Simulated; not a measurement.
**A point defect in GaP**

These are results of DFT PBE, scalar-relativistic, plane waves, PAW, not measurements. (420 eV cutoff, 2×2×2 k-mesh, Gaussian smearing of 0.01 eV, collinear spin in charge 0 alone)

Host crystal, relaxed:

```yaml
crystal:
  lattice:
    - [0.00000, 2.75256, 2.75256]
    - [2.75256, 0.00000, 2.75256]
    - [2.75256, 2.75256, 0.00000]
  atoms:
    - { symbol: Ga, position: [0.00000, 0.00000, 0.00000] }
    - { symbol: P, position: [0.75000, 0.75000, 0.75000] }
```

Supercell of 54 atoms, rows in host cell vectors: 0 3 0; 0 0 3; 3 0 0. Atoms relax at the host's cell from a start displaced at random by 0.06 Å near the defect, so other minima may exist. The cell is small, so energies carry finite-size errors of tenths of an eV. The host's Kohn–Sham gap is 1.58 eV. Atoms are taken from and returned to the elements' standard states. Charged cells are corrected for image charges with the computed static dielectric tensor (mean 12.9) and aligned with the host's potential at far atoms (alignment terms reach 0.04 eV; the program doubts the alignment in some charges, where it is up to 0.04 eV). No band-filling term is added, and the Fermi level counts from the host's valence band top.

The defect is a foreign atom on a Ga site at (0.000, 0.000, 0.000) of the host cell.

| charge | E_f at the valence band top (eV) | over the neutral state (eV) | moment (μB) | largest move (Å) | atoms near the site |
| --- | --- | --- | --- | --- | --- |
| 0 | 0.71 | 0.00 | 0.25 | 0.09 | 4 P at 2.47 Å |
| -1 | 0.85 | 0.13 | 0.00 | 0.08 | 4 P at 2.46 Å |

Among the charges computed the stable one is 0 at the valence band top, changing to -1 at 0.13 eV. In charge 0 the cell has partly filled bands: a level of the defect may be part filled, the carrier may sit in the host's bands, or levels may cross between the k points, so transitions that involve it are doubtful. Fractional moments come from partly filled bands of the small cell.

Which element is it? Judge by the nearest distance in charge 0 and covalent radii.
A. Ni
B. Zr
C. Rb
D. Mg
E. Br

D. The nearest neighbour is P at 2.47 Å, and the summed covalent radii with P are 2.27 Å for Br, 2.48 Å for Mg, 2.31 Å for Ni, 3.27 Å for Rb, 2.82 Å for Zr, so Mg fits best. Bonds can miss such sums by a tenth of an ångström or more.

Cost: 3 runs of about 2.1 core-hours in all, on Intel Xeon Processor @ 2.50GHz (Skylake/Cascade Lake) (shared hosts).